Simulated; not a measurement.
# HgTe, space group P3_121: a convergence test of the k-point mesh

Program: the Python package of the program (0.2.0).

Run as a notebook:

**Cell 1**
```python
import dft as az
import matplotlib.pyplot as plt
```

**Cell 2**
```python
xtal = (
    az.Lattice.from_parameters(4.655438, 4.655438, 10.423189, alpha=90.0, beta=90.0, gamma=120.0)
    .atom('Hg', (0.316142, 0.316142, 0.0))
    .atom('Hg', (0.0, 0.683858, 2 / 3))
    .atom('Hg', (0.683858, 0.0, 1 / 3))
    .atom('Te', (0.485571, 0.485571, 0.5))
    .atom('Te', (0.0, 0.514429, 1 / 6))
    .atom('Te', (0.514429, 0.0, 5 / 6))
)
```

**Cell 3**
```python
len(xtal.resolved().sites)
```
Output:
```text
6
```

**Cell 4**
```python
base = xtal.calculation()
base = base.functional('pbesol')
base = base.occupations('Fermi-Dirac', width=10 * az.meV)
```

**Cell 5**
```python
rows = []
for value in [(3, 3, 1), (6, 6, 2), (6, 6, 4), (12, 12, 4)]:
    summary = base.kpoints(mesh=value).run().report
    rows.append((value, summary['free_energy_ev'] / len(summary['lattice']['sites']), summary['n_iterations'], summary['n_kpoints']))
```
Output:
```text
DeckWarning: basis.ecutwfc = 420 eV, auto-derived from the records' recommended cutoffs: set by Hg (normal level)
```

**Cell 6**
```python
print('        mesh   F/atom (eV)    iterations      k-points')
for row in rows:
    print(f'{str(row[0]):>12s}  {row[1]:12.5f}  {row[2]:12d}  {row[3]:12d}')
```
Output:
```text
        mesh   F/atom (eV)    iterations      k-points
   (3, 3, 1)  -10284.80645             7             3
   (6, 6, 2)  -10284.84767             7            14
   (6, 6, 4)  -10284.84987             7            24
 (12, 12, 4)  -10284.84991             7            69
```

**Cell 7**
```python
for row in rows[:-1]:
    shift = 1000 * (row[1] - rows[-1][1])
    print(f'{row[0]}: {shift:+.2f} meV/atom' + ('  (within 1 meV)' if abs(shift) < 1 else ''))
plt.figure(figsize=(4.5, 3))
plt.plot([str(row[0]) for row in rows], [1000 * (row[1] - rows[-1][1]) for row in rows], 'o-')
plt.xlabel('mesh')
plt.ylabel('F - F(last) (meV/atom)')
plt.tight_layout()
plt.savefig('kconv.png', dpi=100)
```
Output:
```text
(3, 3, 1): +43.46 meV/atom
(6, 6, 2): +2.24 meV/atom
(6, 6, 4): +0.04 meV/atom  (within 1 meV)
```

From 6×6×4 on it stays within 1 meV an atom of the value at 12×12×4; the first row (3×3×1) is off by 43.5 meV and the last but one by 0.04 meV. That rests on few rows after larger swings, so the series isn't shown to be converged. The last run costs about 21.9 times the first.

Notes:
- Spin-orbit coupling, which matters for elements this heavy, is left out.
- The structure comes from a database of computed cells and needn't be a stable or known phase.
- Warnings are shown shortened and without file and line.
- Shifts are counted from the finest mesh, which is itself no proven limit.
- Run time: 73 s on 1 thread of Arm Neoverse V2, with other jobs on the host, peak memory 0.85 GiB.
